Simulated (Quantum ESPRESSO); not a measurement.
A calculation with Quantum ESPRESSO 7.5 of TiP (native input, structure typed inline):

File pw.in:

```
&CONTROL
  calculation = 'scf'
  prefix = 'pwscf'
  outdir = './tmp'
  pseudo_dir = './pseudo'
  tprnfor = .true.
  tstress = .true.
  disk_io = 'low'
/
&SYSTEM
  ibrav = 0
  celldm(1) = 8
  nat = 4
  ntyp = 2
  ecutwfc = 55
  ecutrho = 440
  nbnd = 25
  occupations = 'smearing'
  smearing = 'fd'
  degauss = 0.00367493
/
&ELECTRONS
  conv_thr = 8d-10
  electron_maxstep = 120
  mixing_beta = 0.5
/
ATOMIC_SPECIES
Ti    47.8670 ti_pbe_v1.4.uspp.F.UPF
P     30.9738 P.pbe-n-rrkjus_psl.1.0.0.UPF
CELL_PARAMETERS alat
  1.0001163311802   0.0000000000000   0.0000000000000
 -0.5000581655783   0.8661261495329   0.0000000000000
  0.0000000000000   0.0000000000000   1.1505890417333
ATOMIC_POSITIONS crystal
Ti     0.3333333333    0.6666666667    0.2500000000
Ti     0.6666666667    0.3333333333    0.7500000000
P      0.6666666667    0.3333333333    0.2500000000
P      0.3333333333    0.6666666667    0.7500000000
K_POINTS automatic
7 7 6 0 0 0
```

Contents of pp_density.in:

```
&INPUTPP
  prefix = 'pwscf'
  outdir = './tmp'
  filplot = 'density.dat'
  plot_num = 0
/
&PLOT
  nfile = 1
  filepp(1) = 'density.dat'
  iflag = 3
  output_format = 6
  fileout = 'density.cube'
/
```

Contents of pp_potential.in:

```
&INPUTPP
  prefix = 'pwscf'
  outdir = './tmp'
  filplot = 'potential.dat'
  plot_num = 11
/
&PLOT
  nfile = 1
  filepp(1) = 'potential.dat'
  iflag = 3
  output_format = 6
  fileout = 'potential.cube'
/
```

Potentials or basis: SSSP 1.3 efficiency PBE.

Launch:

```console
$ OMP_NUM_THREADS=1 pw.x -in pw.in > pw.out
$ OMP_NUM_THREADS=1 pp.x -in pp_density.in > pp_density.out
$ OMP_NUM_THREADS=1 pp.x -in pp_potential.in > pp_potential.out
```

The cell comes from a database or a generator and needn't be the stable form of this composition.

**Question.** Write the same calculation in another form: ASE script, Cartesian positions.

**Answer.** As run:

run.py

```python
import numpy as np
from ase.calculators.espresso import Espresso, EspressoProfile
from ase.io import read

atoms = read('TiP.xyz')

input_data = {
    'control': {'calculation': 'scf', 'prefix': 'pwscf', 'outdir': './tmp', 'tprnfor': True, 'tstress': True, 'disk_io': 'nowf'},
    'system': {'ecutwfc': 55.0, 'ecutrho': 440.0, 'nbnd': 25, 'occupations': 'smearing', 'smearing': 'fd', 'degauss': 0.00367493},
    'electrons': {'conv_thr': 8e-10, 'electron_maxstep': 120, 'mixing_beta': 0.5},
}
pseudopotentials = {'P': 'P.pbe-n-rrkjus_psl.1.0.0.UPF', 'Ti': 'ti_pbe_v1.4.uspp.F.UPF'}
profile = EspressoProfile(command='pw.x', pseudo_dir='pseudo')
dft = Espresso(profile=profile, input_data=input_data, pseudopotentials=pseudopotentials, kpts=(7, 7, 6), koffset=(0, 0, 0))
atoms.calc = dft

print(f'energy {atoms.get_potential_energy():.8f} eV')
print('forces (eV/A)')
print(np.round(atoms.get_forces(), 6))
print('stress (eV/A^3, Voigt)')
print(np.round(atoms.get_stress(), 8))
print(f'Fermi level {dft.get_fermi_level():.4f} eV')
```

TiP.xyz

```xyz
4
Lattice="4.2339101657 0.0000000000 0.0000000000 -2.1169550828 3.6666737608 0.0000000000 0.0000000000 0.0000000000 4.8709240000" Properties=species:S:1:pos:R:3 pbc="T T T"
Ti    -0.0000000002      2.4444491740      1.2177310000
Ti     2.1169550831      1.2222245868      3.6531930000
P      2.1169550831      1.2222245868      1.2177310000
P     -0.0000000002      2.4444491740      3.6531930000
```

Potentials or basis: SSSP 1.3 efficiency PBE.

Launch:

```console
$ OMP_NUM_THREADS=1 python run.py
```

Both were run:

|  | native input, structure typed inline | ASE script, Cartesian positions |
| --- | --- | --- |
| Pressure | 0.1 GPa | 0.1 GPa |
| Band gap on the k mesh | none (metal or under the smearing width) | none (metal or under the smearing width) |

Keys that steer only the numerical path or the files written may differ.

Of two timed runs behind this (PBE single point; inputs of 4 atoms), the shorter took 59 s of wall time and the longer 62 s, on one thread of Arm Neoverse V2. The hosts were shared with other jobs.
